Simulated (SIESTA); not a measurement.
**BaO under changes of volume**

One of the cells (21.008 Å³/atom); the others are scaled copies at fixed shape and fractional positions:

```
Ba O
1.0
     3.81863    0.00000    0.00000
    -1.90932    3.30703    0.00000
     0.00000    0.00000    6.65420
Ba O
2 2
Cartesian
  1.9093 1.1023 4.9906
  0.0000 2.2047 1.6635
  0.0000 0.0000 0.0000
  0.0000 0.0000 3.3271
```

The cell comes from a database or a generator and needn't be the stable form of this composition.

```yaml
Program: SIESTA 5.4.2
Functional: LDA
Potentials_or_basis: PseudoDojo 0.4 standard (LDA files)
Basis: DZP (energy shift 0.003 Ry; two zetas on semicore shells; d shell added on Ba)
Grid_cutoff: 800 Ry
Energy_shift: 0.003 Ry
k_mesh: 8 × 8 × 4
Occupations: fermi-dirac, width 0.05 eV
Spin: no spin polarisation
```

```tsv
volume (Å³/atom)	energy over the lowest point (meV/atom)	pressure (GPa)	gap on the mesh (eV)
19.747	0.00	-0.8	2.20
20.168	4.34	-2.5	2.20
20.588	12.99	-4.0	2.19
21.008	25.48	-5.4	2.19
21.428	?	?	?
21.848	60.33	-7.8	2.17
22.268	81.99	-8.7	2.17
```

**Question.** What does the run at 21.428 Å³/atom give?

**Answer.** Energy over the lowest point 41.38 meV/atom; pressure -6.7 GPa; gap on the mesh 2.18 eV.

Worked out: A Birch-Murnaghan fit of order 3 (a polynomial in V^(-2/3)) to the other rows has its minimum at 19.58 Å³/atom, just outside them, with B0 = V·E''(V) = 90 GPa and B' = 4.4 at fixed shape and positions, which overstates the stiffness. It gives 41.38 meV/atom at 21.428 Å³/atom, against the run's 41.38, and -dE/dV = -6.7 GPa, against -6.7. A straight line through the other rows of the gap, of slope -0.285 eV per unit of ln V, gives 2.18 eV, against the run's 2.18.

Energies are extrapolated to zero smearing.

Caveats: this set's barium file shifts pressures by up to 1 GPa against other sets; spin-orbit coupling is left out, which moves the levels of the heavy elements; the basis of atomic orbitals isn't converged, which shifts pressures, moduli and gaps.

A mesh can miss the band edges.

Cost: 7 timed runs behind this (LDA single point; inputs of 4 atoms) took 1.9 to 2.3 min of wall time each (median 2.1 min), on one thread of Intel Xeon Platinum 8259CL (Skylake/Cascade Lake). Launch command of the longest: `siesta BaO.fdf > BaO.out 2>&1`. The hosts were shared, so the times are rough.
